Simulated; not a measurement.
BeSe:

```
CELL_PARAMETERS angstrom
0.00000 2.53500 2.53500
2.53500 0.00000 2.53500
2.53500 2.53500 0.00000
ATOMIC_POSITIONS crystal
Se 0.75000 0.75000 0.75000
Be 0.00000 0.00000 0.00000
```

Base run:

| Property | Result |
| --- | --- |
| Program | unnamed code |
| Functional | LDA |
| Potentials or basis | built-in PAW |
| Cutoff | 420 eV (not typed: the program's choice for these potentials) |
| k mesh | 9 × 9 × 9 |
| Occupations | fixed |
| Spin | no spin polarisation |

Its results: band gap on the k mesh 2.47 eV, indirect (least direct gap 4.49 eV).

Question: After a change of settings the same cell gave: band gap on the k mesh 2.62 eV, indirect (least direct gap 4.69 eV). Which change was it?
A. functional from LDA to BLYP; occupations from fixed to fermi-dirac, width 0.05 eV
B. functional from LDA to PBE; occupations from fixed to gaussian, width 0.012 eV
C. functional from LDA to r2SCAN; cutoff from 420 eV (not typed: the program's choice for these potentials) to 500 eV (not typed: the program's choice for these potentials); occupations from fixed to fermi-dirac, width 0.05 eV

Answer: B.

Caveats: odd divisions of the mesh miss points on the zone boundary, where band edges often lie, so the gap on the mesh can be too wide.

Time and hardware: 6 timed runs behind this (inputs of 2 atoms) took 2 to 41 s of wall time each (median 4.7 s), on 2 threads of Intel Xeon at 2.5 GHz (Skylake/Cascade Lake). Of these: PBE single point, 2 s; BLYP band structure, 4.6 s; r2SCAN band structure, 11 s. Each time covers all that its run computed. The hosts were shared, and the program was a development build.
